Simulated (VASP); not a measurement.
# Li2Se (Fm-3m) in VASP: settings compared

Aim: see how the results for Li2Se move with the level of theory and the settings. Levels: PBEsol, RPBE, revPBE. Tasks: band structure.

Everything below comes from runs of VASP 6.6.1. Logs are shortened: lines on timing, memory, paths and dates and some standing lists are left out, and cuts for length are marked.

### Step 1. The crystal as given

It takes space group Fm-3m (No. 225, cubic). The conventional cell has a = 6.005 Å, b = 6.005 Å, c = 6.005 Å, α = 90.00°, β = 90.00°, γ = 90.00°. Se (site symmetry m-3m) has 8 Li at 2.60 Å as nearest neighbours. Li (site symmetry -43m) is surrounded by 4 Se at 2.60 Å.

### Step 2. Band structure, PBEsol, spin-orbit coupling, no magnetisation

POSCAR reads:

```
Li2Se
1.0
    0.0000000000      3.0025000000      3.0025000000
    3.0025000000      0.0000000000      3.0025000000
    3.0025000000      3.0025000000      0.0000000000
Se Li
1 2
Direct
    0.0000000000      0.0000000000      0.0000000000
    0.7500000000      0.7500000000      0.7500000000
    0.2500000000      0.2500000000      0.2500000000
```

INCAR.step1 reads:

```
PREC = Accurate ; ENCUT = 520
EDIFF = 1E-6 ; ISMEAR = -1
SIGMA = 0.05 ; LREAL = False
LASPH = True ; NELM = 80
ALGO = Fast ; ISIF = 2
LWAVE = False ; LCHARG = True
LNONCOLLINEAR = True ; MAGMOM = 0 0 0 0 0 0 0 0 0
LORBIT = 11 ; LSORBIT = True
GGA_COMPAT = False ; GGA = PS
NBANDS = 25
```

KPOINTS.step1 reads:

```
Automatic mesh
0
Gamma
  6 6 6
```

INCAR.step2 reads:

```
PREC = Accurate ; ENCUT = 520
EDIFF = 1E-6 ; ISMEAR = 0
SIGMA = 0.05 ; LREAL = False
LASPH = True ; NELM = 80
ALGO = Fast ; ISIF = 2
LWAVE = False ; LCHARG = False
LNONCOLLINEAR = True ; MAGMOM = 0 0 0 0 0 0 0 0 0
LORBIT = 11 ; LSORBIT = True
GGA_COMPAT = False ; GGA = PS
NBANDS = 25 ; ICHARG = 11
```

KPOINTS.step2 reads:

```
path GXWKGLUWLK,UX
20
line-mode
reciprocal
 0.0000000000  0.0000000000  0.0000000000  G
 0.5000000000  0.0000000000  0.5000000000  X

 0.5000000000  0.0000000000  0.5000000000  X
 0.5000000000  0.2500000000  0.7500000000  W

 0.5000000000  0.2500000000  0.7500000000  W
 0.3750000000  0.3750000000  0.7500000000  K

 0.3750000000  0.3750000000  0.7500000000  K
 0.0000000000  0.0000000000  0.0000000000  G

 0.0000000000  0.0000000000  0.0000000000  G
 0.5000000000  0.5000000000  0.5000000000  L

 0.5000000000  0.5000000000  0.5000000000  L
 0.6250000000  0.2500000000  0.6250000000  U

 0.6250000000  0.2500000000  0.6250000000  U
 0.5000000000  0.2500000000  0.7500000000  W

 0.5000000000  0.2500000000  0.7500000000  W
 0.5000000000  0.5000000000  0.5000000000  L

 0.5000000000  0.5000000000  0.5000000000  L
 0.3750000000  0.3750000000  0.7500000000  K

 0.6250000000  0.2500000000  0.6250000000  U
 0.5000000000  0.0000000000  0.5000000000  X
```

Potentials or basis: VASP PAW PBE potentials, release 64 (Se, Li_sv).

Run with:

```sh
> cat potpaw_PBE.64/Se/POTCAR potpaw_PBE.64/Li_sv/POTCAR > POTCAR
> cp INCAR.step1 INCAR
> cp KPOINTS.step1 KPOINTS
> mpirun -np 1 vasp_ncl > vasp.out
> cp INCAR.step2 INCAR
> cp KPOINTS.step2 KPOINTS
> mpirun -np 1 vasp_ncl > vasp.out
```

OUTCAR:

```text
PREC = Accurate
   ENCUT = 520
   EDIFF = 1E-6
   ISMEAR = 0
   LREAL = False
   LASPH = True
   NELM = 80
   ISIF = 2
   LNONCOLLINEAR = True
   LORBIT = 11
   LSORBIT = True
   GGA = PS
   ICHARG = 11

 ion  position               nearest neighbor table
   1  0.000  0.000  0.000-   2 2.60   3 2.60   2 2.60   2 2.60   2 2.60   3 2.60   3 2.60   3 2.60

   2  0.750  0.750  0.750-   1 2.60   1 2.60   1 2.60   1 2.60
   3  0.250  0.250  0.250-   1 2.60   1 2.60   1 2.60   1 2.60

  LATTYP: Found a face centered cubic cell.
 ALAT       =     6.0050000000

  Lattice vectors:

 A1 = (   0.0000000000,   3.0025000000,   3.0025000000)
 A2 = (   3.0025000000,   0.0000000000,   3.0025000000)
 A3 = (   3.0025000000,   3.0025000000,   0.0000000000)

Analysis of symmetry for initial positions (statically):
=====================================================================
 Subroutine PRICEL returns:
 Original cell was already a primitive cell.

 Routine SETGRP: Setting up the symmetry group for a
 face centered cubic supercell.

 Subroutine GETGRP returns: Found 48 space group operations
 (whereof 48 operations were pure point group operations)
 out of a pool of 48 trial point group operations.

The static configuration has the point symmetry O_h .

Analysis of symmetry for dynamics (positions and initial velocities):
=====================================================================
 Subroutine PRICEL returns:
 Original cell was already a primitive cell.

 Routine SETGRP: Setting up the symmetry group for a
 face centered cubic supercell.

 Subroutine GETGRP returns: Found 48 space group operations
 (whereof 48 operations were pure point group operations)
 out of a pool of 48 trial point group operations.

The dynamic configuration has the point symmetry O_h .

Analysis of structural, dynamic, and magnetic symmetry:
=====================================================================
 Subroutine PRICEL returns:
 Original cell was already a primitive cell.

 Routine SETGRP: Setting up the symmetry group for a
 face centered cubic supercell.

[... 812 lines left out ...]
  --------------------------------------------------------------------------------------
  -------------------------------------------------------------------------------------
  Total       -0.6225792     -0.6225792     -0.6225792      0.0000000     -0.0000000      0.0000000
  in kB      -18.4257916    -18.4257916    -18.4257916      0.0000000     -0.0000000      0.0000000
  external PRESSURE =     -18.4257916 kB  Pullay stress =       0.0000000 kB

 VOLUME and BASIS-vectors are now :
 -----------------------------------------------------------------------------
  energy-cutoff  :      520.00
  volume of cell :       54.14
      direct lattice vectors                 reciprocal lattice vectors
     0.000000000  3.002500000  3.002500000    -0.166527893  0.166527893  0.166527893
     3.002500000  0.000000000  3.002500000     0.166527893 -0.166527893  0.166527893
     3.002500000  3.002500000  0.000000000     0.166527893  0.166527893 -0.166527893

 POSITION                                       TOTAL-FORCE (eV/Angst)
 -----------------------------------------------------------------------------------
      0.00000      0.00000      0.00000         0.000000      0.000000     -0.000000
      4.50375      4.50375      4.50375        -0.000000     -0.000000      0.000000
      1.50125      1.50125      1.50125         0.000000      0.000000     -0.000000
 -----------------------------------------------------------------------------------
    total drift:                               -0.000000     -0.000000      0.000000

  FREE ENERGIE OF THE ION-ELECTRON SYSTEM (eV)
  ---------------------------------------------------
  free  energy   TOTEN  =       -11.7893987175 eV

  energy  without entropy=      -11.7893987175  energy(sigma->0) =      -11.78939872

 Spin-Orbit-Coupling matrix elements

 Ion:    1  E_soc:     -0.0341394
 l=   1
     0.0000000    -0.0056890    -0.0056890
    -0.0056890     0.0000000    -0.0056890
    -0.0056890    -0.0056890     0.0000000
 l=   2
     0.0000000    -0.0000000     0.0000000    -0.0000000    -0.0000009
    -0.0000000     0.0000000    -0.0000006    -0.0000000    -0.0000002
     0.0000000    -0.0000006     0.0000000    -0.0000006     0.0000000
    -0.0000000    -0.0000000    -0.0000006     0.0000000    -0.0000002
    -0.0000009    -0.0000002     0.0000000    -0.0000002     0.0000000
 l=   3
     0.0000000     0.0000000     0.0000000     0.0000000     0.0000000     0.0000000     0.0000000
     0.0000000     0.0000000     0.0000000     0.0000000     0.0000000     0.0000000     0.0000000
     0.0000000     0.0000000     0.0000000     0.0000000     0.0000000     0.0000000     0.0000000
     0.0000000     0.0000000     0.0000000     0.0000000     0.0000000     0.0000000     0.0000000
[... 29 lines left out ...]
 l=   2
     0.0000000     0.0000000     0.0000000     0.0000000     0.0000000
     0.0000000     0.0000000     0.0000000     0.0000000     0.0000000
     0.0000000     0.0000000     0.0000000     0.0000000     0.0000000
     0.0000000     0.0000000     0.0000000     0.0000000     0.0000000
     0.0000000     0.0000000     0.0000000     0.0000000     0.0000000
 l=   3
     0.0000000     0.0000000     0.0000000     0.0000000     0.0000000     0.0000000     0.0000000
     0.0000000     0.0000000     0.0000000     0.0000000     0.0000000     0.0000000     0.0000000
     0.0000000     0.0000000     0.0000000     0.0000000     0.0000000     0.0000000     0.0000000
     0.0000000     0.0000000     0.0000000     0.0000000     0.0000000     0.0000000     0.0000000
     0.0000000     0.0000000     0.0000000     0.0000000     0.0000000     0.0000000     0.0000000
     0.0000000     0.0000000     0.0000000     0.0000000     0.0000000     0.0000000     0.0000000
     0.0000000     0.0000000     0.0000000     0.0000000     0.0000000     0.0000000     0.0000000

 total charge

# of ion       s       p       d       tot
------------------------------------------
    1        1.420   2.487   0.003   3.910
    2        2.019   0.058   0.000   2.077
    3        2.019   0.058   0.000   2.077
--------------------------------------------------
tot          5.458   2.603   0.003   8.064

 magnetization (x)

# of ion       s       p       d       tot
------------------------------------------
    1       -0.000   0.000   0.000  -0.000
    2        0.000   0.000   0.000   0.000
    3        0.000   0.000   0.000   0.000
--------------------------------------------------
tot          0.000   0.000   0.000   0.000

 magnetization (y)

# of ion       s       p       d       tot
------------------------------------------
    1       -0.000   0.000  -0.000  -0.000
    2        0.000   0.000   0.000   0.000
    3        0.000   0.000   0.000   0.000
--------------------------------------------------
tot         -0.000   0.000  -0.000  -0.000

 magnetization (z)

# of ion       s       p       d       tot
------------------------------------------
    1        0.000  -0.000  -0.000  -0.000
    2       -0.000   0.000   0.000  -0.000
    3       -0.000   0.000   0.000  -0.000
--------------------------------------------------
tot         -0.000  -0.000  -0.000  -0.000
```

OUTCAR.step1:

```text
PREC = Accurate
   ENCUT = 520
   EDIFF = 1E-6
   ISMEAR = -1
   LREAL = False
   LASPH = True
   NELM = 80
   ISIF = 2
   LNONCOLLINEAR = True
[... 761 lines left out ...]
# of ion       s       p       d       tot
------------------------------------------
    1       -0.000  -0.000   0.000  -0.000
    2        0.000   0.000   0.000   0.000
    3        0.000   0.000   0.000   0.000
--------------------------------------------------
tot          0.000  -0.000   0.000   0.000

 magnetization (z)

# of ion       s       p       d       tot
------------------------------------------
    1        0.000   0.000   0.000   0.000
    2        0.000   0.000   0.000   0.000
    3        0.000  -0.000   0.000  -0.000
--------------------------------------------------
tot          0.000  -0.000   0.000  -0.000
```

OSZICAR.step1:

```text
N       E                     dE             d eps       ncg     rms          rms(c)
DAV:   1     0.641958661254E+02    0.64196E+02   -0.50362E+03   800   0.943E+02
DAV:   2    -0.138042772356E+01   -0.65576E+02   -0.62086E+02   951   0.231E+02
DAV:   3    -0.112637753211E+02   -0.98833E+01   -0.97754E+01  1409   0.560E+01
DAV:   4    -0.117597780893E+02   -0.49600E+00   -0.49431E+00  1098   0.164E+01
DAV:   5    -0.117825316422E+02   -0.22754E-01   -0.22752E-01  1214   0.280E+00    0.277E+00
RMM:   6    -0.115938011013E+02    0.18873E+00   -0.14456E-01   967   0.161E+00    0.169E+00
RMM:   7    -0.115697548348E+02    0.24046E-01   -0.96812E-02  1032   0.140E+00    0.750E-01
RMM:   8    -0.115713528587E+02   -0.15980E-02   -0.84421E-03  1236   0.643E-01    0.492E-01
RMM:   9    -0.115724079658E+02   -0.10551E-02   -0.31823E-03  1256   0.408E-01    0.173E-01
RMM:  10    -0.115727052698E+02   -0.29730E-03   -0.15631E-03  1303   0.204E-01    0.694E-02
RMM:  11    -0.115726754906E+02    0.29779E-04   -0.68560E-04  1224   0.133E-01    0.328E-02
RMM:  12    -0.115727096490E+02   -0.34158E-04   -0.30959E-04  1359   0.843E-02    0.122E-02
RMM:  13    -0.115727232850E+02   -0.13636E-04   -0.11373E-04  1286   0.494E-02    0.106E-02
RMM:  14    -0.115727287298E+02   -0.54448E-05   -0.44689E-05  1224   0.310E-02    0.441E-03
RMM:  15    -0.115727301899E+02   -0.14600E-05   -0.18522E-05  1235   0.213E-02    0.236E-03
RMM:  16    -0.115727314297E+02   -0.12398E-05   -0.86804E-06  1149   0.143E-02    0.152E-03
RMM:  17    -0.115727318073E+02   -0.37761E-06   -0.33627E-06  1017   0.971E-03
   1 F= -.11572732E+02 E0= -.11572732E+02  d E =-.333695E-11  mag=     0.0000     0.0000    -0.0000
```

Run time: 9.1 min. Hardware: 1 thread of Intel Xeon Platinum 8375C at 2.90GHz (Ice Lake), shared host; peak memory 0.53 GiB.

Caveat: the cutoff is under 1.25 times the usual one of these potentials, so pressure, stress and relaxed cells hold a basis-set (Pulay) error; the log is that of the step along the path at fixed density, whose energy, stress, charges and moments have no meaning; the PAW data sets were made with another functional, which shifts forces and pressure a little.

### Step 3. Band structure, RPBE

INCAR reads:

```
SYSTEM = Li2Se
PREC = Accurate ; ENCUT = 520
EDIFF = 1E-6 ; ISMEAR = -1
SIGMA = 0.05 ; LREAL = .FALSE.
LASPH = .TRUE. ; NELM = 80
ALGO = Normal ; ISIF = 2
LWAVE = .FALSE. ; LCHARG = .FALSE.
GGA = RP
```

KPOINTS reads:

```
regular mesh
0
G
  8 8 8
  0 0 0
```

POSCAR is that of step 2.

KPOINTS_OPT reads:

```
path GXWKGLUWLK,UX
20
line-mode
reciprocal
 0.0000000000  0.0000000000  0.0000000000  G
 0.5000000000  0.0000000000  0.5000000000  X

 0.5000000000  0.0000000000  0.5000000000  X
 0.5000000000  0.2500000000  0.7500000000  W

 0.5000000000  0.2500000000  0.7500000000  W
 0.3750000000  0.3750000000  0.7500000000  K

 0.3750000000  0.3750000000  0.7500000000  K
 0.0000000000  0.0000000000  0.0000000000  G

 0.0000000000  0.0000000000  0.0000000000  G
 0.5000000000  0.5000000000  0.5000000000  L

 0.5000000000  0.5000000000  0.5000000000  L
 0.6250000000  0.2500000000  0.6250000000  U

 0.6250000000  0.2500000000  0.6250000000  U
 0.5000000000  0.2500000000  0.7500000000  W

 0.5000000000  0.2500000000  0.7500000000  W
 0.5000000000  0.5000000000  0.5000000000  L

 0.5000000000  0.5000000000  0.5000000000  L
 0.3750000000  0.3750000000  0.7500000000  K

 0.6250000000  0.2500000000  0.6250000000  U
 0.5000000000  0.0000000000  0.5000000000  X
```

Potentials or basis: VASP PAW PBE potentials, release 64 (Se, Li_sv).

Run with:

```sh
> cat potpaw_PBE.64/Se/POTCAR potpaw_PBE.64/Li_sv/POTCAR > POTCAR
> mpirun -np 1 vasp_std > vasp.out
```

It took 53 s on 1 thread of Intel Xeon Platinum 8375C at 2.90GHz (Ice Lake), shared host; peak memory 0.17 GiB.

It converged, with:

```yaml
Free_energy: -10.5803 eV
Band_gap_on_the_k_mesh: 3.12 eV, indirect (least direct gap 3.56 eV)
Band_gap_along_the_path: 3.12 eV, indirect (least direct gap 3.56 eV)
```

Levels at the corners of the path, in eV from the valence-band top:
| point | band 4 | band 5 | band 6 | band 7 | band 8 | band 9 |
| --- | --- | --- | --- | --- | --- | --- |
| Γ | 0.00 | 0.00 | 0.00 | 3.56 | 5.72 | 5.72 |
| X | -2.25 | -1.42 | -1.42 | 3.12 | 6.26 | 10.46 |
| X | -2.25 | -1.42 | -1.42 | 3.12 | 6.26 | 10.46 |
| W | -1.87 | -1.87 | -1.72 | 5.27 | 6.52 | 8.12 |
| W | -1.87 | -1.87 | -1.72 | 5.27 | 6.52 | 8.12 |
| K | -2.05 | -2.03 | -1.15 | 4.23 | 7.33 | 8.60 |
| K | -2.05 | -2.03 | -1.15 | 4.23 | 7.33 | 8.60 |
| Γ | 0.00 | 0.00 | 0.00 | 3.56 | 5.72 | 5.72 |
| Γ | 0.00 | 0.00 | 0.00 | 3.56 | 5.72 | 5.72 |
| L | -2.86 | -0.52 | -0.52 | 5.24 | 6.06 | 6.06 |
| L | -2.86 | -0.52 | -0.52 | 5.24 | 6.06 | 6.06 |
| U | -2.05 | -2.03 | -1.15 | 4.23 | 7.33 | 8.60 |
| U | -2.05 | -2.03 | -1.15 | 4.23 | 7.33 | 8.60 |
| W | -1.87 | -1.87 | -1.72 | 5.27 | 6.52 | 8.12 |
| W | -1.87 | -1.87 | -1.72 | 5.27 | 6.52 | 8.12 |
| L | -2.86 | -0.52 | -0.52 | 5.24 | 6.06 | 6.06 |
| L | -2.86 | -0.52 | -0.52 | 5.24 | 6.06 | 6.06 |
| K | -2.05 | -2.03 | -1.15 | 4.23 | 7.33 | 8.60 |
| U | -2.05 | -2.03 | -1.15 | 4.23 | 7.33 | 8.60 |
| X | -2.25 | -1.42 | -1.42 | 3.12 | 6.26 | 10.46 |

Caveat: the cutoff is under 1.25 times the usual one of these potentials, so pressure, stress and relaxed cells hold a basis-set (Pulay) error; the PAW data sets were made with another functional, which shifts forces and pressure a little. RPBE gaps usually lie below the measured ones, often by a third to a half.

[end of part 1 of 2]
